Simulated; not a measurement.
# What DFT gives for Ba2PbO4

```xyz
7
Lattice="0.0000 4.3566 0.0000 4.3566 0.0000 0.0000 2.1783 2.1783 -6.7067" Properties=species:S:1:pos:R:3 pbc="T T T"
O     0.0000    2.1783    0.0000
O     2.1783    0.0000    0.0000
Pb    0.0000    0.0000    0.0000
Ba    2.1783    2.1783   -1.9396
Ba    4.3566    4.3566   -4.7671
O     2.1783    2.1783   -4.5351
O     4.3566    4.3566   -2.1716
```

The numbers come from plane-wave PAW DFT: PBE, no spin polarisation, 420 eV, 6×6×6 Γ-centred k points, fermi-dirac occupations (width 0.1 eV). Nothing was relaxed.

Q: Is it stable against the elements?

A: -1.97 eV an atom against the elements' usual phases (free molecules for gases, crystals otherwise, with no correction for O₂ or N₂), so it is bound against them; other compounds may still compete. Relaxing would lower it.

Q: Is the cell too large or too small?

A: The pressure is 0.6 GPa (compression positive), so with the atoms held at these fractions the cell would first expand.

Q: Which orbitals make up the band edges?

A: Within 0.7 eV of the edges, the states project mainly on O p (95 %) below the gap and on O p (54 %) and Pb s (27 %) above it.

Q: Metal or insulator? Give the gap.

A: The gap is 1.38 eV, indirect (the least direct gap found is 1.71 eV). A semilocal functional usually gives too small a gap.

Q: What do density and ELF say about some of the short contacts?

A: Pb–O at 2.17 Å: least valence density 0.62 e/Å³ and ELF 0.26 there. Ba–O at 2.60 Å: least valence density 0.27 e/Å³ and ELF 0.12 there, a closed-shell (ionic or weak) contact. Both are smooth PAW fields, read partly inside the augmentation spheres.

Q: Which atom feels the largest force, and which way?

A: The largest is on O6 (and as large on other atoms): 0.30 eV/Å, components (0.00, 0.00, 0.30). It makes 180° with the line to a nearest neighbour, Pb3 at 2.17 Å, pointing away from it.

Q: Which element gives electrons and which takes them?

A: Bader charges in e: Ba +1.52, Pb +1.96, O -1.25. In the mean Pb gives up most and O takes most.

Origin: a database entry at a rescaled volume. Caveats: no spin-orbit coupling, which can shift this gap by tenths of an eV.

The run behind this (7 atoms in its input) took 56 s (wall time) on one thread (processor not recorded). The program was a development build.
